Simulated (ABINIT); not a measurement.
A run of ABINIT 10.8.3 (patched build) is set up as follows.

Contents of run.abi:

```
# Pseudopotentials
pp_dirpath "./"
pseudos "Co.GGA_PBE-JTH.xml, Ti.GGA_PBE-JTH.xml"

# Structure
acell 3*1.0 Angstrom
rprim
     0.0000000000     3.3650000000     3.3650000000
     3.3650000000     0.0000000000     3.3650000000
     3.3650000000     3.3650000000     0.0000000000
ntypat 2
znucl 27 22
natom 6
typat 1 1 2 2 2 2
xred
     0.7500000000     0.7500000000     0.7500000000
     0.5000000000     0.5000000000     0.5000000000
     0.1250000000     0.6250000000     0.1250000000
     0.1250000000     0.1250000000     0.6250000000
     0.6250000000     0.1250000000     0.1250000000
     0.1250000000     0.1250000000     0.1250000000

# Plane-wave basis
ecut 26.0
pawecutdg 48.0
pawxcdev 0

# k points
kptopt 1
ngkpt 7 7 7
nshiftk 1
shiftk 0.0 0.0 0.0

# Exchange and correlation
ixc -116133

# Bands and occupations
nband 52
occopt 3
tsmear 0.05 eV

# Spin
nsppol 2
spinat
     0.0000000000     0.0000000000     2.0000000000
     0.0000000000     0.0000000000     2.0000000000
     0.0000000000     0.0000000000     1.0000000000
     0.0000000000     0.0000000000     1.0000000000
     0.0000000000     0.0000000000     1.0000000000
     0.0000000000     0.0000000000     1.0000000000

# SCF cycle
nstep 100
tolvrs 1.0e-9

# Output
iomode 3
prtwf 0
prtden 0
prteig 0
prtebands 0
enunit 2
```

Potentials or basis: JTH PAW PBE v2.0.

The run is started by

```sh
$ mpirun --bind-to none -np 4 abinit run.abi > log 2>&1
```

Problem. What does it give for the site moments?

Solution. Co +0.49; Ti +0.01 μB.

Problem. What does it give for the band gap on the k mesh?

Solution. None (metal or under the smearing width).

Problem. What does it give for the net moment?

Solution. 0.94 μB per cell.

Problem. Estimate the pressure.

Solution. 16.4 GPa.

Caveat: small starting moments can end in a higher magnetic state in this program; so large a pressure means that the cell lies far from this level's equilibrium, or that cutoff or potentials fall short; the potentials were made for another functional, which shifts forces and pressure; the atomic spheres overlap.

Run time: the PBEsol single point behind this (6 atoms in its input) took 6 min of wall time on 4 MPI ranks of Arm Neoverse V1. The host was shared with other jobs, which can slow a run.
